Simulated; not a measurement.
# RbCl: strain and displacement

```xyz
2
Lattice="0.0000 3.2740 3.2740 3.2740 0.0000 3.2740 3.2740 3.2740 0.0000" Properties=species:S:1:pos:R:3 pbc="T T T"
Rb    0.0000    0.0000    0.0000
Cl    3.2740    3.2740    3.2740
```

Atom numbers follow the list: Rb1, Cl2.

The cell is COD entry 8103714, as deposited and not checked against the literature; nothing was relaxed. It differs from other determinations.

Theory: DFT, PBEsol, all-electron PAW with datasets made for the crystal, scalar-relativistic.

Settings: a Γ-centred 7×7×7 k mesh, Fermi–Dirac smearing of 0.02 eV, cutoff 220 eV (chosen by the program for this cell), no spin polarisation.

The unchanged cell is at -0.04 GPa.

Semilocal functionals give too small gaps.

x, y and z are the Cartesian axes of the cell as listed; fractional coordinates follow a strain, and an engineering shear is twice the off-diagonal strain component.

Vzz stands for the principal value of largest size of the field-gradient tensor, whatever its axis.

Spin–orbit coupling is left out, which moves gradients at and beside heavy atoms by some per cent and at worst by a factor of two.

**Question.** With this change (equal xy, yz and zx engineering shear strains of -2 %), what becomes of the energy and stress and field gradients and gap?

**Answer.** Energy change under 1 meV/atom; stress change (xx, yy, zz, yz, xz, xy) 0.00, 0.00, 0.00, 0.10, 0.10, 0.10 GPa, compression positive; Vzz in 10²¹ V/m²: Rb1 0 → 0.53 (η = 0.00), Cl2 0 → -0.21 (η = 0.00); gap on the k mesh 4.89 → 4.86 eV.

With equal xy, yz and zx engineering shear strains of -1 %: energy change under 1 meV/atom; stress change (xx, yy, zz, yz, xz, xy) 0.00, 0.00, 0.00, 0.05, 0.05, 0.05 GPa, compression positive; Vzz in 10²¹ V/m²: Rb1 0 → 0.27 (η = 0.00), Cl2 0 → -0.11 (η = 0.00); gap on the k mesh 4.89 → 4.88 eV.

**Question.** With this change (equal xy, yz and zx engineering shear strains of +1 %), what becomes of the energy and stress and field gradients and gap?

**Answer.** Energy change under 1 meV/atom; stress change (xx, yy, zz, yz, xz, xy) 0.00, 0.00, 0.00, -0.05, -0.05, -0.05 GPa, compression positive; Vzz in 10²¹ V/m²: Rb1 0 → -0.27 (η = 0.00), Cl2 0 → 0.11 (η = 0.00); gap on the k mesh 4.89 → 4.88 eV.

With equal xy, yz and zx engineering shear strains of +2 %: energy change under 1 meV/atom; stress change (xx, yy, zz, yz, xz, xy) 0.00, 0.00, 0.00, -0.11, -0.11, -0.11 GPa, compression positive; Vzz in 10²¹ V/m²: Rb1 0 → -0.55 (η = 0.00), Cl2 0 → 0.23 (η = 0.00); gap on the k mesh 4.89 → 4.87 eV.

Timing: 5 timed runs behind this (inputs of 2 atoms) took 4 to 5.6 s of wall time each (median 4 s), on one thread of Arm Neoverse V2 or Intel Xeon 6975P-C (Granite Rapids). Launch command: `dft run input.yaml --threads 1 --pin off --max-ram 3072MiB --backend cpu --events-out ev --progress --plain --runs-dir out`. The hosts were shared with other jobs. The program was a development build.
